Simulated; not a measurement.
NbRu: pressure and energy less free atoms against volume per atom

All results are calculated. Periodic Kohn-Sham DFT of a crystal at fixed atoms; pressure and stress are positive in compression; the energy is the free energy less that of spherical unpolarised free atoms; site moments are those in the method's own spheres, positive along +z.

Cell of the first row (space group Pm-3m, No. 221):
```
cell vectors (Å)
   3.1325     0.0000     0.0000
   0.0000     3.1325     0.0000
   0.0000     0.0000     3.1325
atoms (fractions of the cell vectors)
Nb  0.00000  0.00000  0.00000
Ru  0.50000  0.50000  0.50000
```

Settings of every row: method all-electron LAPW; functional PBEsol; relativity scalar; k mesh 10x10x10; filling fermi-dirac; smearing width 0.03 eV; basis error target 1 meV/atom; nucleus gaussian.

Atom start moment: 0 on all atoms.

Limits: the cell comes from a prototype or a list of computed structures and needn't be the stable phase.

```
row  volume per atom (Å³)  pressure (GPa)  energy less free atoms (eV/atom)
  1                15.368            1.81                           -10.683
  2                15.773           -4.65                          -10.6793
  3                16.177               ?                                 ?
  4                16.582         -15.171                           -10.628
  5                16.986         -19.414                          -10.5842
```

Question: what pressure and energy less free atoms should row 3 give?

Worked fit of pressure. Take u = (V_r/V)^(2/3) − 1 with V_r = 16.178 Å³ an atom, which is twice the finite (Eulerian) strain; such expansions in the strain, on which the Birch-Murnaghan equation of state is built, carry the rest volume and the bulk modulus. The shown rows have u = 0.03484, 0.01705, -0.01631, -0.03197. Least squares give pressure = −10.2837 + 314.966 × u + 921.21 × u² GPa; a straight line predicts inner rows, each left out in turn, worse (root mean square 0.59 against 0.011 GPa). The rows lie off it by 0.002, -0.004, 0.005, -0.002 (root mean square 0.0035 GPa). The pressure vanishes at u = 0.0300, or V = 15.48 Å³ an atom, and there the bulk modulus at fixed shape and fractions is B = −V dP/dV = (2/3)(1 + u) dP/du = 254 GPa. The withheld row has u = 4e-05, so the fit gives −10.2837 + 314.966 × (4e-05) + 921.21 × (4e-05)² = -10.271 GPa.

The calculation gave -10.279 GPa. The fit lies 0.008 GPa (0.038 % of the column's range) above it; its largest miss of a shown row is 0.005 GPa.

Worked fit of energy less free atoms. Take u = (V_r/V)^(2/3) − 1 with V_r = 16.178 Å³ an atom, which is twice the finite (Eulerian) strain; such expansions in the strain, on which the Birch-Murnaghan equation of state is built, carry the rest volume and the bulk modulus. The shown rows have u = 0.03484, 0.01705, -0.01631, -0.03197. Least squares give energy less free atoms = −10.66027 − 1.5538 × u + 25.857 × u² eV/atom; a straight line predicts inner rows, each left out in turn, worse (root mean square 0.017 against 0.00013 eV/atom). The rows lie off it by 0.0000, -0.0001, 0.0000, 0.0000. Its lowest point lies at u = 0.0300, or V = 15.48 Å³ an atom, and the curvature there gives the bulk modulus at fixed shape and fractions, B = (4/9)(1 + u)² E″(u)/V = 252 GPa. The withheld row has u = 4e-05, so the fit gives −10.66027 − 1.5538 × (4e-05) + 25.857 × (4e-05)² = -10.6603 eV/atom.

The calculation gave -10.6603 eV/atom. The fit meets it to the printed digit.

Time and hardware: 5 timed runs behind this (inputs of 2 atoms) took 19 to 31 s of wall time each (median 19 s), on one thread of Arm Neoverse V1. Launch command: `dft run input.yaml --threads 1 --pin off --max-ram 2048MiB --backend cpu --events-out ev --progress --plain --runs-dir out`. The hosts were shared with other jobs. The program was a development build.
